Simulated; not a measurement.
Crystal: BaZn2As2.

```
Ba As Zn
1.0
    -2.05379    2.05379    6.81097
     2.05379   -2.05379    6.81097
     2.05379    2.05379   -6.81097
Ba As Zn
1 2 2
Direct
  0.00000 0.00000 0.00000
  0.36139 0.36139 0.00000
  0.63861 0.63861 0.00000
  0.25000 0.75000 0.50000
  0.75000 0.25000 0.50000
```

The cell is a database's computed one.

| Property | Result |
| --- | --- |
| Program | unnamed code |
| Task | relaxation of cell and atoms |
| Functional | RPBE |
| Potentials or basis | built-in PAW |
| Cutoff | 420 eV (not typed: the program's choice for these potentials) |
| k mesh | 9 × 9 × 9 |
| Occupations | fermi-dirac, width 0.05 eV |
| Spin | no spin polarisation |

At the start: volume 22.98 Å³/atom.

**Question.** Where does the relaxation end?

**Answer.** It ends after 5 steps and the volume is 24.43 Å³/atom (+6.3 %); space group I4/mmm (No. 139, to 0.05 Å).

The path:
| step | energy change (eV) | largest force (eV/Å) | volume (Å³) |
| --- | --- | --- | --- |
| 1 | 0.0000 | 0.4866 | 114.92 |
| 2 | -0.0869 | 0.1486 | 121.33 |
| 3 | -0.0901 | 0.0192 | 121.86 |
| 4 | -0.0902 | 0.0006 | 122.14 |
| 5 | -0.0926 | 0.0000 | 122.14 |

Final structure:
```
Ba As Zn
1.0
    -2.10206    2.10206    6.91039
     2.10206   -2.10206    6.91039
     2.10206    2.10206   -6.91039
Ba As Zn
1 2 2
Direct
  0.00000 0.00000 0.00000
  0.36309 0.36309 0.00000
  0.63691 0.63691 0.00000
  0.25000 0.75000 0.50000
  0.75000 0.25000 0.50000
```

Caveat: the plane-wave basis is chosen anew once the cell has moved, so the energies of steps on either side of that aren't comparable; the PAW data sets come from PBE, with cores solved anew for the run's functional, which leaves a small shift of forces and pressure.

Run time: the RPBE cell relaxation behind this (5 atoms in its input) took 19 s of wall time on 2 threads of AMD EPYC 9R45 (Zen 5), with a peak memory of 0.68 GiB. Launch command: `dft run input.yaml --threads 2 --pin off --max-ram 5632MiB --backend cpu --events-out ev --progress --plain --runs-dir out`. The host was shared with other jobs. The program was a development build.
